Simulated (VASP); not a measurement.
# TiTe (P6_3/mmc) in VASP: settings compared, part 11 of 14

VASP 6.6.1. Earlier steps stand in the parts before.

## (158) Equation of state, PBEsol, 19.85 Å³/atom

The input, INCAR:

```
PREC     = Accurate       # precision mode
ENCUT    = 450            # plane-wave cutoff, eV
EDIFF    = 1E-6           # SCF threshold, eV
ISMEAR   = 0              # smearing method
SIGMA    = 0.05           # smearing width, eV
LREAL    = False          # projectors in reciprocal space
LASPH    = True           # aspherical terms in the spheres
NELM     = 100            # most SCF steps
ALGO     = Normal         # electronic algorithm
ISIF     = 2              # what is computed and relaxed
LWAVE    = False          # write WAVECAR
LCHARG   = False          # write CHGCAR
GGA      = PS             # functional
ADDGRID  = True
```

The input, KPOINTS:

```
regular mesh
0
Gamma
  5 5 3
```

The input, POSCAR:

```
TiTe
1.0
    3.8031892657      0.0000000000      0.0000000000
   -1.9015946329      3.2936585195      0.0000000000
    0.0000000000      0.0000000000      6.3383188101
Te Ti
2 2
Direct
    0.6666666667      0.3333333333      0.7500000000
    0.3333333333      0.6666666667      0.2500000000
    0.0000000000      0.0000000000      0.5000000000
    0.0000000000      0.0000000000      0.0000000000
```

Command:

```
> cat potpaw_PBE.64/Te/POTCAR potpaw_PBE.64/Ti_sv/POTCAR > POTCAR
> mpirun -np 1 vasp_std > vasp.out
```

Run time: 17 s. Hardware: 1 thread of AMD EPYC 9R14 (Zen 4), shared host; peak memory 0.25 GiB.

These settings aren't checked as converged: the numbers below hold their error.

Results:

```yaml
Free_energy: -26.1498 eV
Pressure: 7.1 GPa
Band_gap_on_the_k_mesh: none (metal or under the smearing width)
```

Caveat: the k mesh is coarse (spacing up to 0.38 Å⁻¹), so the values aren't converged; the PAW data sets were made with another functional, which shifts forces and pressure a little.

## (159) Equation of state, PBEsol, 21.08 Å³/atom

INCAR is that of step 158.

KPOINTS is that of step 158.

The input, POSCAR:

```
TiTe
1.0
    3.8800420780      0.0000000000      0.0000000000
   -1.9400210390      3.3602150073      0.0000000000
    0.0000000000      0.0000000000      6.4664001628
Te Ti
2 2
Direct
    0.6666666667      0.3333333333      0.7500000000
    0.3333333333      0.6666666667      0.2500000000
    0.0000000000      0.0000000000      0.5000000000
    0.0000000000      0.0000000000      0.0000000000
```

Potentials or basis: VASP PAW PBE potentials, release 64 (Te, Ti_sv).

Command:

```
> cat potpaw_PBE.64/Te/POTCAR potpaw_PBE.64/Ti_sv/POTCAR > POTCAR
> mpirun -np 1 vasp_std > vasp.out
```

It took 18 s on 1 thread of AMD EPYC 9R14 (Zen 4), shared host; peak memory 0.24 GiB.

The run converged, but some of its settings lie outside the range that counts as converged, so its numbers aren't taken as properties of the crystal.

What came out:

- Free energy: -26.2615 eV
- Pressure: 0.3 GPa
- Band gap on the k mesh: none (metal or under the smearing width)

Caveat: the k mesh is coarse (spacing up to 0.37 Å⁻¹), so the values aren't converged; the PAW data sets were made with another functional, which shifts forces and pressure a little.

## (160) Equation of state, PBEsol, 19.85 Å³/atom

Edit INCAR of step 159 so:

```diff
@@ -6,3 +6,3 @@
 LREAL    = False          # projectors in reciprocal space
-LASPH    = True           # aspherical terms in the spheres
+LASPH    = False          # aspherical terms in the spheres
 NELM     = 100            # most SCF steps
@@ -13,2 +13,2 @@
 GGA      = PS             # functional
-ADDGRID  = True
+ADDGRID  = False
```

KPOINTS is that of step 159.

The input, POSCAR:

```
TiTe
1.0
    3.8031892657      0.0000000000      0.0000000000
   -1.9015946329      3.2936585195      0.0000000000
    0.0000000000      0.0000000000      6.3383188101
Te Ti
2 2
Direct
    0.6666666667      0.3333333333      0.7500000000
    0.3333333333      0.6666666667      0.2500000000
    0.0000000000      0.0000000000      0.5000000000
    0.0000000000      0.0000000000      0.0000000000
```

Command:

```
> cat potpaw_PBE.64/Te/POTCAR potpaw_PBE.64/Ti_sv/POTCAR > POTCAR
> mpirun -np 1 vasp_std > vasp.out
```

Wall time 10 s (1 thread of AMD EPYC 9R14 (Zen 4), shared host); peak memory 0.15 GiB.

These settings aren't checked as converged: the numbers below hold their error.

Results:

| Quantity | Value |
| --- | --- |
| Free energy | -26.1490 eV |
| Pressure | 7.1 GPa |
| Band gap on the k mesh | none (metal or under the smearing width) |

Caveat: the k mesh is coarse (spacing up to 0.38 Å⁻¹), so the values aren't converged; the PAW data sets were made with another functional, which shifts forces and pressure a little.

## (161) Equation of state, PBEsol, 21.08 Å³/atom

INCAR is that of step 160.

KPOINTS is that of step 160.

The input, POSCAR:

```
TiTe
1.0
    3.8800420780      0.0000000000      0.0000000000
   -1.9400210390      3.3602150073      0.0000000000
    0.0000000000      0.0000000000      6.4664001628
Te Ti
2 2
Direct
    0.6666666667      0.3333333333      0.7500000000
    0.3333333333      0.6666666667      0.2500000000
    0.0000000000      0.0000000000      0.5000000000
    0.0000000000      0.0000000000      0.0000000000
```

Command:

```
> cat potpaw_PBE.64/Te/POTCAR potpaw_PBE.64/Ti_sv/POTCAR > POTCAR
> mpirun -np 1 vasp_std > vasp.out
```

It took 9.6 s on 1 thread of AMD EPYC 9R14 (Zen 4), shared host; peak memory 0.15 GiB.

The run converged, but some of its settings lie outside the range that counts as converged, so its numbers aren't taken as properties of the crystal.

What came out:

```
Free energy            : -26.2608 eV
Pressure               : 0.3 GPa
Band gap on the k mesh : none (metal or under the smearing width)
```

Caveat: the k mesh is coarse (spacing up to 0.37 Å⁻¹), so the values aren't converged; the PAW data sets were made with another functional, which shifts forces and pressure a little.

## (162) Equation of state, PBEsol, 19.85 Å³/atom

The input, INCAR:

```
PREC     = Normal         # precision mode
ENCUT    = 450            # plane-wave cutoff, eV
EDIFF    = 1E-4           # SCF threshold, eV
ISMEAR   = 0              # smearing method
SIGMA    = 0.05           # smearing width, eV
LREAL    = Auto         
LASPH    = True           # aspherical terms in the spheres
NELM     = 100            # most SCF steps
ALGO     = Normal         # electronic algorithm
ISIF     = 2              # what is computed and relaxed
LWAVE    = False          # write WAVECAR
LCHARG   = False          # write CHGCAR
GGA      = PS             # functional
ADDGRID  = False
```

KPOINTS is that of step 161.

The input, POSCAR:

```
TiTe
1.0
    3.8031892657      0.0000000000      0.0000000000
   -1.9015946329      3.2936585195      0.0000000000
    0.0000000000      0.0000000000      6.3383188101
Te Ti
2 2
Direct
    0.6666666667      0.3333333333      0.7500000000
    0.3333333333      0.6666666667      0.2500000000
    0.0000000000      0.0000000000      0.5000000000
    0.0000000000      0.0000000000      0.0000000000
```

Potentials or basis: VASP PAW PBE potentials, release 64 (Te, Ti_sv).

Command:

```
> cat potpaw_PBE.64/Te/POTCAR potpaw_PBE.64/Ti_sv/POTCAR > POTCAR
> mpirun -np 1 vasp_std > vasp.out
```

It took 7.1 s on 1 thread of AMD EPYC 9R14 (Zen 4), shared host; peak memory 0.11 GiB.

The run converged, but some of its settings lie outside the range that counts as converged, so its numbers aren't taken as properties of the crystal.

Results:

| Quantity | Value |
| --- | --- |
| Free energy | -26.1509 eV |
| Pressure | 6.8 GPa |
| Band gap on the k mesh | none (metal or under the smearing width) |

Caveat: the k mesh is coarse (spacing up to 0.38 Å⁻¹), so the values aren't converged; the PAW data sets were made with another functional, which shifts forces and pressure a little.

## (163) Equation of state, PBEsol, 21.08 Å³/atom

INCAR is that of step 162.

KPOINTS is that of step 162.

The input, POSCAR:

```
TiTe
1.0
    3.8800420780      0.0000000000      0.0000000000
   -1.9400210390      3.3602150073      0.0000000000
    0.0000000000      0.0000000000      6.4664001628
Te Ti
2 2
Direct
    0.6666666667      0.3333333333      0.7500000000
    0.3333333333      0.6666666667      0.2500000000
    0.0000000000      0.0000000000      0.5000000000
    0.0000000000      0.0000000000      0.0000000000
```

Command:

```
> cat potpaw_PBE.64/Te/POTCAR potpaw_PBE.64/Ti_sv/POTCAR > POTCAR
> mpirun -np 1 vasp_std > vasp.out
```

It took 7.2 s on 1 thread of AMD EPYC 9R14 (Zen 4), shared host; peak memory 0.11 GiB.

These settings aren't checked as converged: the numbers below hold their error.

Results:

```
Free energy            : -26.2600 eV
Pressure               : 0.4 GPa
Band gap on the k mesh : none (metal or under the smearing width)
```

Caveat: the k mesh is coarse (spacing up to 0.37 Å⁻¹), so the values aren't converged; the PAW data sets were made with another functional, which shifts forces and pressure a little.

## (164) Equation of state, PBEsol, 19.85 Å³/atom

The input, INCAR:

```
PREC     = Accurate       # precision mode
ENCUT    = 550            # plane-wave cutoff, eV
EDIFF    = 1E-6           # SCF threshold, eV
ISMEAR   = 0              # smearing method
SIGMA    = 0.05           # smearing width, eV
LREAL    = False          # projectors in reciprocal space
LASPH    = True           # aspherical terms in the spheres
NELM     = 100            # most SCF steps
ALGO     = Normal         # electronic algorithm
ISIF     = 2              # what is computed and relaxed
LWAVE    = False          # write WAVECAR
LCHARG   = False          # write CHGCAR
GGA      = PS             # functional
ADDGRID  = False
```

KPOINTS is that of step 163.

The input, POSCAR:

```
TiTe
1.0
    3.8031892657      0.0000000000      0.0000000000
   -1.9015946329      3.2936585195      0.0000000000
    0.0000000000      0.0000000000      6.3383188101
Te Ti
2 2
Direct
    0.6666666667      0.3333333333      0.7500000000
    0.3333333333      0.6666666667      0.2500000000
    0.0000000000      0.0000000000      0.5000000000
    0.0000000000      0.0000000000      0.0000000000
```

Command:

```
> cat potpaw_PBE.64/Te/POTCAR potpaw_PBE.64/Ti_sv/POTCAR > POTCAR
> mpirun -np 1 vasp_std > vasp.out
```

It took 13 s on 1 thread of AMD EPYC 9R14 (Zen 4), shared host; peak memory 0.17 GiB.

These settings aren't checked as converged: the numbers below hold their error.

What came out:

| Item | Value |
| --- | --- |
| Free energy | -26.1513 eV |
| Pressure | 7.1 GPa |
| Band gap on the k mesh | none (metal or under the smearing width) |

Caveat: the k mesh is coarse (spacing up to 0.38 Å⁻¹), so the values aren't converged; the PAW data sets were made with another functional, which shifts forces and pressure a little.

## (165) Equation of state, PBEsol, 21.08 Å³/atom

INCAR is that of step 164.

KPOINTS is that of step 164.

The input, POSCAR:

```
TiTe
1.0
    3.8800420780      0.0000000000      0.0000000000
   -1.9400210390      3.3602150073      0.0000000000
    0.0000000000      0.0000000000      6.4664001628
Te Ti
2 2
Direct
    0.6666666667      0.3333333333      0.7500000000
    0.3333333333      0.6666666667      0.2500000000
    0.0000000000      0.0000000000      0.5000000000
    0.0000000000      0.0000000000      0.0000000000
```

Potentials or basis: VASP PAW PBE potentials, release 64 (Te, Ti_sv).

Command:

```
> cat potpaw_PBE.64/Te/POTCAR potpaw_PBE.64/Ti_sv/POTCAR > POTCAR
> mpirun -np 1 vasp_std > vasp.out
```

It took 14 s on 1 thread of AMD EPYC 9R14 (Zen 4), shared host; peak memory 0.18 GiB.

These settings aren't checked as converged: the numbers below hold their error.

Results:

```yaml
Free_energy: -26.2629 eV
Pressure: 0.4 GPa
Band_gap_on_the_k_mesh: none (metal or under the smearing width)
```

Caveat: the k mesh is coarse (spacing up to 0.37 Å⁻¹), so the values aren't converged; the PAW data sets were made with another functional, which shifts forces and pressure a little.

## (166) Equation of state, PBEsol, 19.85 Å³/atom

Edit INCAR of step 165 so:

```diff
@@ -1,3 +1,3 @@
 PREC     = Accurate       # precision mode
-ENCUT    = 550            # plane-wave cutoff, eV
+ENCUT    = 700            # plane-wave cutoff, eV
 EDIFF    = 1E-6           # SCF threshold, eV
```

KPOINTS is that of step 165.

The input, POSCAR:

```
TiTe
1.0
    3.8031892657      0.0000000000      0.0000000000
   -1.9015946329      3.2936585195      0.0000000000
    0.0000000000      0.0000000000      6.3383188101
Te Ti
2 2
Direct
    0.6666666667      0.3333333333      0.7500000000
    0.3333333333      0.6666666667      0.2500000000
    0.0000000000      0.0000000000      0.5000000000
    0.0000000000      0.0000000000      0.0000000000
```

Command:

```
> cat potpaw_PBE.64/Te/POTCAR potpaw_PBE.64/Ti_sv/POTCAR > POTCAR
> mpirun -np 1 vasp_std > vasp.out
```

Wall time 23 s (1 thread of AMD EPYC 9R14 (Zen 4), shared host); peak memory 0.21 GiB.

The run converged, but some of its settings lie outside the range that counts as converged, so its numbers aren't taken as properties of the crystal.

What came out:

```yaml
Free_energy: -26.1525 eV
Pressure: 7.2 GPa
Band_gap_on_the_k_mesh: none (metal or under the smearing width)
```

Caveat: the k mesh is coarse (spacing up to 0.38 Å⁻¹), so the values aren't converged; the PAW data sets were made with another functional, which shifts forces and pressure a little.

## (167) Equation of state, PBEsol, 21.08 Å³/atom

INCAR is that of step 166.

KPOINTS is that of step 166.

The input, POSCAR:

```
TiTe
1.0
    3.8800420780      0.0000000000      0.0000000000
   -1.9400210390      3.3602150073      0.0000000000
    0.0000000000      0.0000000000      6.4664001628
Te Ti
2 2
Direct
    0.6666666667      0.3333333333      0.7500000000
    0.3333333333      0.6666666667      0.2500000000
    0.0000000000      0.0000000000      0.5000000000
    0.0000000000      0.0000000000      0.0000000000
```

Command:

```
> cat potpaw_PBE.64/Te/POTCAR potpaw_PBE.64/Ti_sv/POTCAR > POTCAR
> mpirun -np 1 vasp_std > vasp.out
```

It took 23 s on 1 thread of AMD EPYC 9R14 (Zen 4), shared host; peak memory 0.22 GiB.

The run converged, but some of its settings lie outside the range that counts as converged, so its numbers aren't taken as properties of the crystal.

Results:

| Item | Value |
| --- | --- |
| Free energy | -26.2641 eV |
| Pressure | 0.4 GPa |
| Band gap on the k mesh | none (metal or under the smearing width) |

Caveat: the k mesh is coarse (spacing up to 0.37 Å⁻¹), so the values aren't converged; the PAW data sets were made with another functional, which shifts forces and pressure a little.

## (168) Equation of state, PBEsol, 19.85 Å³/atom

Edit INCAR of step 167 so:

```diff
@@ -1,3 +1,3 @@
 PREC     = Accurate       # precision mode
-ENCUT    = 700            # plane-wave cutoff, eV
+ENCUT    = 300            # plane-wave cutoff, eV
 EDIFF    = 1E-6           # SCF threshold, eV
```

The input, KPOINTS:

```
regular mesh
0
Gamma
  8 8 5
```

The input, POSCAR:

```
TiTe
1.0
    3.8031892657      0.0000000000      0.0000000000
   -1.9015946329      3.2936585195      0.0000000000
    0.0000000000      0.0000000000      6.3383188101
Te Ti
2 2
Direct
    0.6666666667      0.3333333333      0.7500000000
    0.3333333333      0.6666666667      0.2500000000
    0.0000000000      0.0000000000      0.5000000000
    0.0000000000      0.0000000000      0.0000000000
```

Potentials or basis: VASP PAW PBE potentials, release 64 (Te, Ti_sv).

Command:

```
> cat potpaw_PBE.64/Te/POTCAR potpaw_PBE.64/Ti_sv/POTCAR > POTCAR
> mpirun -np 1 vasp_std > vasp.out
```

Run time: 16 s. Hardware: 1 thread of AMD EPYC 9R14 (Zen 4), shared host; peak memory 0.13 GiB.

The run converged, but some of its settings lie outside the range that counts as converged, so its numbers aren't taken as properties of the crystal.

Results:

| Item | Value |
| --- | --- |
| Free energy | -26.1080 eV |
| Band gap on the k mesh | none (metal or under the smearing width) |

Caveat: the cutoff is under 1.25 times the usual one of these potentials, so pressure, stress and relaxed cells hold a basis-set (Pulay) error; the PAW data sets were made with another functional, which shifts forces and pressure a little.

## (169) Equation of state, PBEsol, 21.08 Å³/atom

INCAR is that of step 168.

KPOINTS is that of step 168.

The input, POSCAR:

```
TiTe
1.0
    3.8800420780      0.0000000000      0.0000000000
   -1.9400210390      3.3602150073      0.0000000000
    0.0000000000      0.0000000000      6.4664001628
Te Ti
2 2
Direct
    0.6666666667      0.3333333333      0.7500000000
    0.3333333333      0.6666666667      0.2500000000
    0.0000000000      0.0000000000      0.5000000000
    0.0000000000      0.0000000000      0.0000000000
```

Command:

```
> cat potpaw_PBE.64/Te/POTCAR potpaw_PBE.64/Ti_sv/POTCAR > POTCAR
> mpirun -np 1 vasp_std > vasp.out
```

Wall time 19 s (1 thread of AMD EPYC 9R14 (Zen 4), shared host); peak memory 0.13 GiB.

These settings aren't checked as converged: the numbers below hold their error.

What came out:

| Item | Value |
| --- | --- |
| Free energy | -26.2243 eV |
| Band gap on the k mesh | none (metal or under the smearing width) |

Caveat: the cutoff is under 1.25 times the usual one of these potentials, so pressure, stress and relaxed cells hold a basis-set (Pulay) error; the PAW data sets were made with another functional, which shifts forces and pressure a little.

## (170) Equation of state, PBEsol, 19.85 Å³/atom

Edit INCAR of step 169 so:

```diff
@@ -1,3 +1,3 @@
 PREC     = Accurate       # precision mode
-ENCUT    = 300            # plane-wave cutoff, eV
+ENCUT    = 900            # plane-wave cutoff, eV
 EDIFF    = 1E-6           # SCF threshold, eV
```

The input, KPOINTS:

```
regular mesh
0
Gamma
  5 5 3
```

The input, POSCAR:

```
TiTe
1.0
    3.8031892657      0.0000000000      0.0000000000
   -1.9015946329      3.2936585195      0.0000000000
    0.0000000000      0.0000000000      6.3383188101
Te Ti
2 2
Direct
    0.6666666667      0.3333333333      0.7500000000
    0.3333333333      0.6666666667      0.2500000000
    0.0000000000      0.0000000000      0.5000000000
    0.0000000000      0.0000000000      0.0000000000
```

Command:

```
> cat potpaw_PBE.64/Te/POTCAR potpaw_PBE.64/Ti_sv/POTCAR > POTCAR
> mpirun -np 1 vasp_std > vasp.out
```

Wall time 30 s (1 thread of AMD EPYC 9R14 (Zen 4), shared host); peak memory 0.29 GiB.

The run converged, but some of its settings lie outside the range that counts as converged, so its numbers aren't taken as properties of the crystal.

What came out:

| Item | Value |
| --- | --- |
| Free energy | -26.1529 eV |
| Pressure | 7.2 GPa |
| Band gap on the k mesh | none (metal or under the smearing width) |

Caveat: the k mesh is coarse (spacing up to 0.38 Å⁻¹), so the values aren't converged; the PAW data sets were made with another functional, which shifts forces and pressure a little.

## (171) Equation of state, PBEsol, 21.08 Å³/atom

INCAR is that of step 170.

KPOINTS is that of step 170.

The input, POSCAR:

```
TiTe
1.0
    3.8800420780      0.0000000000      0.0000000000
   -1.9400210390      3.3602150073      0.0000000000
    0.0000000000      0.0000000000      6.4664001628
Te Ti
2 2
Direct
    0.6666666667      0.3333333333      0.7500000000
    0.3333333333      0.6666666667      0.2500000000
    0.0000000000      0.0000000000      0.5000000000
    0.0000000000      0.0000000000      0.0000000000
```

Potentials or basis: VASP PAW PBE potentials, release 64 (Te, Ti_sv).

Command:

```
> cat potpaw_PBE.64/Te/POTCAR potpaw_PBE.64/Ti_sv/POTCAR > POTCAR
> mpirun -np 1 vasp_std > vasp.out
```

Wall time 31 s (1 thread of AMD EPYC 9R14 (Zen 4), shared host); peak memory 0.29 GiB.

These settings aren't checked as converged: the numbers below hold their error.

Results:

- Free energy: -26.2645 eV
- Pressure: 0.4 GPa
- Band gap on the k mesh: none (metal or under the smearing width)

Caveat: the k mesh is coarse (spacing up to 0.37 Å⁻¹), so the values aren't converged; the PAW data sets were made with another functional, which shifts forces and pressure a little.

## (172) Equation of state, PBEsol, 19.85 Å³/atom

Edit INCAR of step 171 so:

```diff
@@ -1,3 +1,3 @@
 PREC     = Accurate       # precision mode
-ENCUT    = 900            # plane-wave cutoff, eV
+ENCUT    = 350            # plane-wave cutoff, eV
 EDIFF    = 1E-6           # SCF threshold, eV
```

The input, KPOINTS:

```
regular mesh
0
Gamma
  8 8 5
```

The input, POSCAR:

```
TiTe
1.0
    3.8031892657      0.0000000000      0.0000000000
   -1.9015946329      3.2936585195      0.0000000000
    0.0000000000      0.0000000000      6.3383188101
Te Ti
2 2
Direct
    0.6666666667      0.3333333333      0.7500000000
    0.3333333333      0.6666666667      0.2500000000
    0.0000000000      0.0000000000      0.5000000000
    0.0000000000      0.0000000000      0.0000000000
```

Command:

```
> cat potpaw_PBE.64/Te/POTCAR potpaw_PBE.64/Ti_sv/POTCAR > POTCAR
> mpirun -np 1 vasp_std > vasp.out
```

Wall time 19 s (1 thread of AMD EPYC 9R14 (Zen 4), shared host); peak memory 0.14 GiB.

The run converged, but some of its settings lie outside the range that counts as converged, so its numbers aren't taken as properties of the crystal.

Results:

- Free energy: -26.1047 eV
- Pressure: 6.9 GPa
- Band gap on the k mesh: none (metal or under the smearing width)

Caveat: the PAW data sets were made with another functional, which shifts forces and pressure a little.

(Continued in part 12 of 14.)
